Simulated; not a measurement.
**LiNbO3 and a variant**

Base: an entry of the Crystallography Open Database (COD), ions relaxed with PBE at fixed cell.

```xyz
10
Lattice="2.5751 1.4867 4.6218 -2.5751 1.4867 4.6218 0.0000 -2.9735 4.6218" Properties=species:S:1:pos:R:3 pbc="T T T"
Li    0.0000    0.0000    3.8499
Li    0.0000    0.0000   10.7825
Nb    0.0000    0.0000   -0.0606
Nb    0.0000    0.0000    6.8721
O    -0.6592   -1.4402    5.4352
O     1.5768    0.1492    5.4352
O    -0.9176    1.2909    5.4352
O    -1.6575   -0.1958    7.7461
O     0.6592    1.5333    7.7461
O     0.9983   -1.3375    7.7461
```

Atom numbers follow the list; atoms alike are taken as one site, whose name carries the number of the first.

All values are calculated (DFT, PBE, plane waves and PAW, scalar-relativistic, 420 eV cutoff, Γ-centred 7×7×7 k-points, Fermi–Dirac smearing 0.02 eV), not measured.

**Question.** Variant: z stretched by 3 %, ions relaxed. What happens to the gradients (10²¹ V/m²)?

**Answer.** 

| site | atoms | V_zz base | η base | V_zz variant | η variant |
| --- | --- | --- | --- | --- | --- |
| Li | 1, 2 | 0.059 | 0.00 | 0.041 | 0.00 |
| Nb | 3, 4 | 3.49 | 0.00 | 1.80 | 0.00 |
| O | 5, 6, 7, 8, 9, … | 1.99 | 0.99 | 2.08 | 0.89 |

The largest change of V_zz is on Nb, from 3.49 to 1.80. In per cent, |V_zz| changes by -49 on Nb, +5 on O (all sites that start above 0.5).

Without spin–orbit coupling (the program notes it for Nb) the gradients can shift by some per cent, and by up to a factor of two, as the program warns.
For the base: With these PAW files V_zz is typically within 2 to 3 % of all-electron values, but misses above 10 % occur on Li.

Of two timed runs behind this (inputs of 10 atoms), the shorter took 23 s of wall time and the longer 32 s, on 4 threads of Intel Xeon Platinum 8259CL (Skylake/Cascade Lake). Launch command: `dft run input.yaml --threads 4 --pin off --max-ram 8192MiB --backend cpu --events-out ev --progress --plain --runs-dir out`. The hosts were shared with other jobs. The program was a development build.
